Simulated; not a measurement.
Set up this calculation, as the native input.

| Property | Result |
| --- | --- |
| Task | relaxation of cell and atoms |
| Functional | PBEsol |
| Potentials or basis | built-in PAW |
| Cutoff | 420 eV (not typed: the program's choice for these potentials) |
| k mesh | 7 × 7 × 7 |
| Occupations | fermi-dirac, width 0.05 eV |
| Spin | no spin polarisation |
| Target pressure | 10 GPa |
| Target pressure (GPa) | 10 |

The system is NaMgF3.

```
Mg Na F
1.0
     3.95084    0.00000    0.00000
     0.00000    3.95084    0.00000
     0.00000    0.00000    3.95084
Mg Na F
1 1 3
Direct
  0.50000 0.50000 0.50000
  0.00000 0.00000 0.00000
  0.00000 0.50000 0.50000
  0.50000 0.00000 0.50000
  0.50000 0.50000 0.00000
```

The cell comes from a database or a generator and needn't be the stable form of this composition.

These files were run (other wordings do the same):

input.yaml

```yaml
crystal:
  lattice:
    - [3.950839, 0.0, 0.0]
    - [0.0, 3.950839, 0.0]
    - [0.0, 0.0, 3.950839]
  atoms:
    - { symbol: Mg, position: [0.5, 0.5, 0.5] }
    - { symbol: Na, position: [0.0, 0.0, 0.0] }
    - { symbol: F, position: [0.0, 0.5, 0.5] }
    - { symbol: F, position: [0.5, 0.0, 0.5] }
    - { symbol: F, position: [0.5, 0.5, 0.0] }
hamiltonian:
  xc: pbesol
  pseudopotentials: { kind: paw }
kpoints:
  mp_grid: { grid: [7, 7, 7] }
scf:
  occupations: { method: fermi_dirac, width: 0.05 }
output:
  forces: true
  stress: true
  eigenvalues: true
relax:
  f_tol: 0.01
  max_steps: 40
  cell: { stress_tol: 0.05, p_target: 10.0 }
```

Potentials or basis: built-in PAW.

The run is started by

```sh
$ dft run input.yaml --threads 2 --pin off --max-ram 5632MiB --backend cpu --events-out ev --progress --plain --runs-dir out
```

It gave:

```yaml
Relaxed_volume: 10.72 Å³/atom
Relaxed_cell: a = 3.770 Å, b = 3.770 Å, c = 3.770 Å, α = 90.00°, β = 90.00°, γ = 90.00°
Space_group_after_relaxing_to_0.05_Å: Pm-3m (No. 221)
Energy_change_on_relaxing_the_enthalpy_is_what_falls: +31.4 meV/atom
Ionic_steps: 7
Pressure_after_relaxing: 10.0 GPa
Band_gap_on_the_k_mesh: 6.55 eV, indirect (least direct gap 6.99 eV)
```

Caveat: odd divisions of the mesh miss points on the zone boundary, where band edges often lie, so the gap on the mesh can be too wide; the plane-wave basis is chosen anew once the cell has moved, so the energies of steps on either side of that aren't comparable; the pressure holds a Pulay correction of +0.7 GPa for the finite cutoff; the PAW data sets come from PBE, with cores solved anew for the run's functional, which leaves a small shift of forces and pressure.

Wall time 7.8 s on 2 threads of Intel(R) Xeon(R) Platinum 8375C CPU @ 2.90GHz (Ice Lake), with other jobs on the host, peak memory 0.4 GiB.
